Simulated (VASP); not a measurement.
# CdTe in VASP: one cell, several levels of theory, part 1 of 2

What does VASP give for CdTe in the zincblende structure, under +4.0 % equal strain in all directions, the cell held fixed? Runs: PBE, r2SCAN.

Program: VASP 6.6.1. PAW datasets, plane waves. Computed at 0 K without zero-point motion; spin polarisation is off.

**What is known from experiment.**

**Q: What is the structure, and how large is the cell?**

A: The phase is cubic zinc blende, space group $F\bar{4}3m$, and the compiled cell edge at room temperature is $a = 6.4805 \pm 0.0004$ Å [1]. A static, zero-kelvin cell should be smaller by several thousandths of an ångström, because thermal expansion and zero-point motion both enlarge the measured one; that is well beyond the quoted uncertainty. In a nanocrystalline quantum-dot film on ZMO/CdS, annealed at low temperature, electron microscopy gives a (111) spacing of about $0.369$ nm [13]. This is a little over 1% below the spacing implied by the bulk cell, and is a doubtful guide to the ideal crystal.

**Q: What are the band gap and the nearby optical energies?**

A: The compiled gap is $1.606$ eV at 2 K [3], and the free-exciton binding energy is $10$ meV [6]. An exciton line therefore lies below the gap by that amount. Spin-orbit splitting raises the valence-band top, so a calculation without it should give a gap larger by about $0.3$ eV, other things being equal. Zero-point motion lowers the measured gap further. The $E_1$ transition is put at $3.44$ eV at 77 K and $3.28$ eV at room temperature [5], a fall of $0.16$ eV on warming.

**Q: What are the zone-centre phonons and the dielectric constants?**

A: Compiled room-temperature Raman values are $140$ cm$^{-1}$ for the TO mode and $169$ cm$^{-1}$ for the LO mode [2]. A second compilation has $140$ and $170$ cm$^{-1}$ [5], and infrared reflectivity also gives $140$ cm$^{-1}$ for TO [10]. The static relative permittivity is $10.2$ [4] and the high-frequency constant $7.2$ [7], both at room temperature. With the TO and LO frequencies above, they satisfy the Lyddane–Sachs–Teller relation to within a few per cent. Like the other figures from reference works, these suit a general comparison better than a fine test.

**Q: How stiff is the crystal, and how do its bands respond to shear?**

A: The compiled elastic constants are $C_{11} = 53.3$, $C_{12} = 36.5$ and $C_{44} = 20.4$ GPa [9]. The first two imply a bulk modulus of about $42$ GPa, as also tabulated [8]. For the valence-band shear deformation potential $b$, one paper quotes two earlier experimental results, $-1.05 \pm 0.01$ eV and $1.24$ eV, the second printed without a minus sign [12]. Their magnitudes differ by roughly $0.2$ eV. The same paper describes its own result as close to the first [12].

**Q: What happens under pressure?**

A: In a Bridgman-grown n-type single crystal compressed at room temperature, resistivity, carrier density and mobility change abruptly at about $4$ GPa [11]. The authors assign this to the transition to the rock-salt phase and find it in agreement with X-ray diffraction [11]. An onset seen on compression can lie above the equilibrium pressure that calculated enthalpies give.

Sources

[1] a printed reference work, on crystal structures and unit cells of minerals
[2] a printed reference work, on zone-centre phonons in semiconductors and insulators
[3] a printed reference work, on properties of compound semiconductors and elemental semiconductors
[4] a printed reference work, on semiconductor lattice properties for microwave transistors
[5] a printed reference work, on Raman scattering in narrow gap semiconductors
[6] a printed reference work, on luminescence-related properties of II-VI compound semiconductors
[7] a printed reference work, on mercury cadmium telluride alloy properties for infrared detectors
[8] a printed reference work, on semiconductor families for infrared photodetectors
[9] a printed reference work, on elastic constants of cubic semiconductor crystals
[10] a printed reference work, on infrared lattice optical properties of polar semiconductors
[11] "Hall-effect and resistivity measurements in CdTe and ZnTe at high pressure: Electronic structure of impurities in the zincblende phase and the semi-metallic or metallic character of the high-pressure phases" (2010, arXiv:1009.4304)
[12] "Angle-resolved optically detected magnetic resonance as a tool for strain determination in nanostructures" (2021, arXiv:2106.06451)
[13] "Study on the Aqueous CdTe Quantum Dots Solar Device Deposited by Blade Coating on Magnesium Zinc Oxide Window Layer" (2022, doi:10.3390/nano12091523)

The runs below aren't set against these values.

## Step 1: The structure to begin with

The cell comes from an earlier relaxation with r2SCAN in another program.

The symmetry is F-43m (No. 216, cubic); conventional cell a = 6.822 Å, 39.69 Å³ an atom. Near Cd stand 4 Te at 2.95 Å; near Te stand 4 Cd at 2.95 Å.

Structure file:

```cif
data_structure
_symmetry_space_group_name_H-M 'F-43m'
_symmetry_Int_Tables_number 216
_cell_length_a 6.8223
_cell_length_b 6.8223
_cell_length_c 6.8223
_cell_angle_alpha 90.000
_cell_angle_beta 90.000
_cell_angle_gamma 90.000
_cell_volume 317.54
loop_
_atom_site_label
_atom_site_type_symbol
_atom_site_symmetry_multiplicity
_atom_site_Wyckoff_symbol
_atom_site_fract_x
_atom_site_fract_y
_atom_site_fract_z
_atom_site_occupancy
Cd1 Cd 4 a 0.00000 0.00000 0.00000 1
Te1 Te 4 d 0.25000 0.25000 0.75000 1
```

## Step 2: PBE at this geometry

File INCAR:

```
ENCUT = 520.000000
SIGMA = 0.020000
EDIFF = 1.00e-07
GGA = PE
PREC = Accurate
IBRION = -1
ISIF = 2
ISMEAR = -1
NBANDS = 16
NELM = 120
NSW = 0
LASPH = .TRUE.
LCHARG = .TRUE.
LELF = .TRUE.
LWAVE = .FALSE.
LREAL = .FALSE.
```

File KPOINTS:

```
KPOINTS created by Atomic Simulation Environment
0
Gamma
6 6 6
0 0 0
```

File KPOINTS_OPT:

```
special points
6
Reciprocal
0.0000000000 0.0000000000 0.0000000000 1
-0.5000000000 -0.5000000000 0.0000000000 1
-0.3750000000 -0.3750000000 0.2500000000 1
-0.3750000000 0.0000000000 0.3750000000 1
0.0000000000 0.0000000000 0.5000000000 1
-0.5000000000 -0.2500000000 0.2500000000 1
```

File POSCAR:

```
Cd Te
 1.0000000000000000
     0.0000000000000000    3.4111533208000000    3.4111533208000000
     3.4111533208000000    0.0000000000000000    3.4111533208000000
     3.4111533208000000    3.4111533208000000    0.0000000000000000
 Cd  Te
   1   1
Cartesian
  0.0000000000000000  0.0000000000000000  0.0000000000000000
  1.7055766604000004  1.7055766604000004  1.7055766604000004
```

Potentials: the recommended PBE PAW datasets, 18 valence electrons in the neutral cell.

Started as:

```console
mpirun -np 1 vasp_std
```

Standard output, without the iteration lines:

```text
POSCAR found type information on POSCAR CdTe
 POSCAR found :  2 types and       2 ions
 LDA part: xc-table for (Slater+PW92), standard interpolation
 POSCAR, INCAR and KPOINTS ok, starting setup
 FFT: planning ... GRIDC
 FFT: planning ... GRID_SOFT
 FFT: planning ... GRID
 WAVECAR not read
 entering main loop
 Start KPOINTS_OPT (optional k-point list driver)
k-point batch [1-6\6]
```

OSZICAR:

```text
N       E                     dE             d eps       ncg     rms          rms(c)
DAV:   1     0.988287335168E+02    0.98829E+02   -0.81046E+03   512   0.967E+02
DAV:   2    -0.113790963595E+01   -0.99967E+02   -0.94999E+02   624   0.231E+02
DAV:   3    -0.496246323735E+01   -0.38246E+01   -0.38185E+01   616   0.465E+01
DAV:   4    -0.500199926029E+01   -0.39536E-01   -0.39535E-01   776   0.408E+00
DAV:   5    -0.500211101909E+01   -0.11176E-03   -0.11176E-03   656   0.203E-01    0.413E+00
DAV:   6    -0.476390661765E+01    0.23820E+00   -0.39516E-01   568   0.656E+00    0.359E+00
DAV:   7    -0.474912092395E+01    0.14786E-01   -0.94273E-02   608   0.191E+00    0.147E+00
DAV:   8    -0.475014072767E+01   -0.10198E-02   -0.86837E-03   592   0.100E+00    0.392E-01
DAV:   9    -0.475054691399E+01   -0.40619E-03   -0.10480E-03   624   0.289E-01    0.781E-02
DAV:  10    -0.475060185792E+01   -0.54944E-04   -0.98464E-05   640   0.956E-02    0.520E-02
DAV:  11    -0.475064972864E+01   -0.47871E-04   -0.71250E-05   584   0.453E-02    0.266E-02
DAV:  12    -0.475064954308E+01    0.18556E-06   -0.28959E-06   712   0.124E-02    0.149E-02
DAV:  13    -0.475064979819E+01   -0.25512E-06   -0.84980E-07   608   0.442E-03    0.783E-03
DAV:  14    -0.475065001307E+01   -0.21487E-06   -0.40141E-07   664   0.313E-03    0.453E-03
DAV:  15    -0.475065007045E+01   -0.57385E-07   -0.21672E-08   464   0.998E-04
   1 F= -.47506501E+01 E0= -.47506491E+01  d E =-.189504E-05
       N       E                     dE             ncg
DAV:   1     0.406718244102E+03   -0.26207E+04      192
DAV:   2    -0.166495899544E+03   -0.57321E+03      232
DAV:   3    -0.187180472459E+03   -0.20685E+02      232
DAV:   4    -0.187379048480E+03   -0.19858E+00      304
DAV:   5    -0.187379607314E+03   -0.55883E-03      256
DAV:   6    -0.187379620915E+03   -0.13602E-04      280
DAV:   7    -0.187379621059E+03   -0.14401E-06      240
DAV:   8    -0.187379621065E+03   -0.55866E-08      208
```

The lines after F= are the extra pass for the points of KPOINTS_OPT, at fixed density; their E is not a total energy.

OUTCAR, selected sections:

```text
k-points           NKPTS =     16   k-points in BZ     NKDIM =     16   number of bands    NBANDS=     16

   NELECT =      18.0000    total number of electrons

   dimension x,y,z NGX =    36 NGY =   36 NGZ =   36
   dimension x,y,z NGXF=    72 NGYF=   72 NGZF=   72

  energy-cutoff  :      520.00
  volume of cell :       79.38
      direct lattice vectors                 reciprocal lattice vectors
     0.000000000  3.411153321  3.411153321    -0.146577991  0.146577991  0.146577991
     3.411153321  0.000000000  3.411153321     0.146577991 -0.146577991  0.146577991
     3.411153321  3.411153321  0.000000000     0.146577991  0.146577991 -0.146577991

 k-points in reciprocal lattice and weights: KPOINTS created by Atomic Simulation Env
   0.00000000  0.00000000  0.00000000       0.005
   0.16666667  0.00000000  0.00000000       0.037
   0.33333333  0.00000000  0.00000000       0.037
   0.50000000  0.00000000  0.00000000       0.019
   0.16666667  0.16666667  0.00000000       0.028
   0.33333333  0.16666667  0.00000000       0.111
   0.50000000  0.16666667  0.00000000       0.111
  -0.33333333  0.16666667  0.00000000       0.111
[... 8 more k-points ...]

 E-fermi :   1.2533

 k-point     1 :       0.0000    0.0000    0.0000
  band No.  band energies     occupation
      1      -9.3303      2.00000
      2      -6.7975      2.00000
      3      -6.7975      2.00000
      4      -6.7975      2.00000
      5      -6.6345      2.00000
      6      -6.6345      2.00000
      7       1.0818      1.99962
      8       1.0818      1.99962
      9       1.0818      1.99962
     10       1.4028      0.00113
     11       5.7465      0.00000
     12       5.7465      0.00000
     13       5.7465      0.00000
     14       8.3104      0.00000
     15      10.1601      0.00000
     16      10.1601      0.00000

 k-point     2 :       0.1667    0.0000    0.0000
  band No.  band energies     occupation
      1      -9.2625      2.00000
      2      -6.7860      2.00000
      3      -6.7860      2.00000
      4      -6.7307      2.00000
      5      -6.6350      2.00000
      6      -6.6350      2.00000
      7      -0.4811      2.00000
      8       0.9171      2.00000
      9       0.9171      2.00000
     10       2.5587      0.00000
     11       5.7287      0.00000
     12       6.0212      0.00000
     13       6.0212      0.00000
     14       9.2855      0.00000
     15       9.4486      0.00000
     16       9.4486      0.00000

 k-point     3 :       0.3333    0.0000    0.0000
  band No.  band energies     occupation
      1      -9.1282      2.00000
      2      -6.7660      2.00000
      3      -6.7660      2.00000
      4      -6.6323      2.00000
      5      -6.6323      2.00000
      6      -6.5363      2.00000
      7      -1.9386      2.00000
      8       0.6328      2.00000
      9       0.6328      2.00000
     10       2.7952      0.00000
     11       6.2934      0.00000
     12       6.2934      0.00000
     13       6.9033      0.00000
     14       9.1178      0.00000
     15       9.7624      0.00000
     16       9.7624      0.00000

 k-point     4 :       0.5000    0.0000    0.0000
  band No.  band energies     occupation
      1      -9.0627      2.00000
      2      -6.7580      2.00000
      3      -6.7580      2.00000
      4      -6.6287      2.00000
      5      -6.6287      2.00000
      6      -6.3913      2.00000
      7      -2.5566      2.00000
      8       0.5071      2.00000
      9       0.5071      2.00000
     10       2.7298      0.00000
     11       6.2897      0.00000
     12       6.2897      0.00000
     13       7.8827      0.00000
     14       9.2815      0.00000
     15      10.9924      0.00000
     16      10.9924      0.00000

 k-point     5 :       0.1667    0.1667    0.0000
  band No.  band energies     occupation
      1      -9.2402      2.00000
      2      -6.7742      2.00000
      3      -6.7742      2.00000
      4      -6.7265      2.00000
      5      -6.6384      2.00000
      6      -6.6296      2.00000
      7      -0.5459      2.00000
      8       0.6442      2.00000
      9       0.6442      2.00000
     10       3.0705      0.00000
     11       4.9633      0.00000
     12       6.5025      0.00000
     13       6.5025      0.00000
     14       8.3001      0.00000
     15       9.8565      0.00000
     16      10.3962      0.00000

[... the tables of k-points 6 to 16 left out ...]

  Total       -1.2366199     -1.2366199     -1.2366199     -0.0000000      0.0000000      0.0000000
  in kB      -24.9581898    -24.9581898    -24.9581898     -0.0000000      0.0000000      0.0000000
  external PRESSURE =     -24.9581898 kB  Pullay stress =       0.0000000 kB

 POSITION                                       TOTAL-FORCE (eV/Angst)
 -----------------------------------------------------------------------------------
      0.00000      0.00000      0.00000         0.000000     -0.000000     -0.000000
      1.70558      1.70558      1.70558        -0.000000      0.000000      0.000000
 -----------------------------------------------------------------------------------
    total drift:                               -0.000000     -0.000000     -0.000000

  FREE ENERGIE OF THE ION-ELECTRON SYSTEM (eV)
  ---------------------------------------------------
  free  energy   TOTEN  =        -4.7506500705 eV

  energy  without entropy=       -4.7506481754  energy(sigma->0) =       -4.75064912
```

It took 27 s on 1 MPI rank of Intel Xeon Platinum 8488C, shared host; peak memory 0.22 GiB.

The levels at the points of KPOINTS_OPT are read from vasprun.xml.

Levels at the named points, in eV from the top of band v (v: the last filled band by count, c: the next):

| point | v−1 | v | c | c+1 |
| --- | --- | --- | --- | --- |
| Γ | 0.00 | 0.00 | 0.32 | 4.66 |
| X | -1.40 | -1.40 | 2.62 | 2.91 |
| U | -1.93 | -1.15 | 2.88 | 4.31 |
| K | -1.93 | -1.15 | 2.88 | 4.31 |
| L | -0.57 | -0.57 | 1.65 | 5.21 |
| W | -1.77 | -1.62 | 3.70 | 4.70 |

PBE gives a direct gap of 0.32 eV at Γ. The pressure is -2.50 GPa; the forces vanish within 0.01 eV/Å.

Axes a, b and c in the maps are those of this run's conventional cell (a, b, c = 6.822, 6.822, 6.822 Å).

Density in a lattice plane of the grid's cell (edges 6.82 and 6.82 Å, at 0.000 of the third edge), which holds Cd.

Values in e/Å³, 12 rows by 12 columns:
```
3.57 1.29 0.18 0.06 0.03 0.01 0.01 0.01 0.03 0.06 0.18 1.30
0.27 0.18 0.10 0.08 0.05 0.03 0.02 0.03 0.05 0.07 0.10 0.18
0.05 0.06 0.08 0.09 0.08 0.06 0.05 0.06 0.07 0.09 0.07 0.06
0.02 0.03 0.05 0.08 0.10 0.18 0.27 0.18 0.10 0.07 0.05 0.03
0.01 0.01 0.03 0.06 0.18 1.29 3.57 1.30 0.18 0.06 0.03 0.01
0.01 0.01 0.02 0.05 0.27 3.57 9.92 3.57 0.27 0.05 0.02 0.01
0.01 0.01 0.03 0.06 0.18 1.30 3.57 1.29 0.18 0.06 0.03 0.01
0.02 0.03 0.05 0.07 0.10 0.18 0.27 0.18 0.10 0.08 0.05 0.03
0.05 0.06 0.07 0.09 0.07 0.06 0.05 0.06 0.08 0.09 0.08 0.06
0.27 0.18 0.10 0.07 0.05 0.03 0.02 0.03 0.05 0.08 0.10 0.18
3.57 1.30 0.18 0.06 0.03 0.01 0.01 0.01 0.03 0.06 0.18 1.29
9.92 3.57 0.27 0.05 0.02 0.01 0.01 0.01 0.02 0.05 0.27 3.57
```
Columns run along the first of these edges and rows up along the second, over one cell in 12 and 12 even steps from the bottom left corner. Atoms in the plane (fractional): Cd at (0.00, 0.00), Cd at (0.50, 0.50).

ELF in the same plane.

Values, 12 rows by 12 columns:
```
0.09 0.27 0.17 0.18 0.10 0.03 0.01 0.03 0.10 0.18 0.17 0.26
0.20 0.17 0.26 0.41 0.31 0.10 0.03 0.10 0.31 0.41 0.26 0.17
0.12 0.18 0.41 0.53 0.41 0.18 0.12 0.18 0.41 0.53 0.41 0.18
0.03 0.10 0.31 0.41 0.26 0.17 0.20 0.17 0.26 0.41 0.31 0.10
0.01 0.03 0.10 0.18 0.17 0.27 0.09 0.26 0.17 0.18 0.10 0.03
0.00 0.01 0.03 0.12 0.20 0.09 0.14 0.09 0.20 0.12 0.03 0.01
0.01 0.03 0.10 0.18 0.17 0.26 0.09 0.27 0.17 0.18 0.10 0.03
0.03 0.10 0.31 0.41 0.26 0.17 0.20 0.17 0.26 0.41 0.31 0.10
0.12 0.18 0.41 0.53 0.41 0.18 0.12 0.18 0.41 0.53 0.41 0.18
0.20 0.17 0.26 0.41 0.31 0.10 0.03 0.10 0.31 0.41 0.26 0.17
0.09 0.26 0.17 0.18 0.10 0.03 0.01 0.03 0.10 0.18 0.17 0.27
0.14 0.09 0.20 0.12 0.03 0.01 0.00 0.01 0.03 0.12 0.20 0.09
```
Columns run along the first of these edges and rows up along the second, over one cell in 12 and 12 even steps from the bottom left corner. Atoms in the plane (fractional): Cd at (0.00, 0.00), Cd at (0.50, 0.50).

Both are smooth fields of the valence electrons: close to the nuclei they are not physical.

Maxima of ELF outside the ion cores: 0.88 in the shell around Te, 1.0 Å from Te.

(Continued in part 2 of 2.)
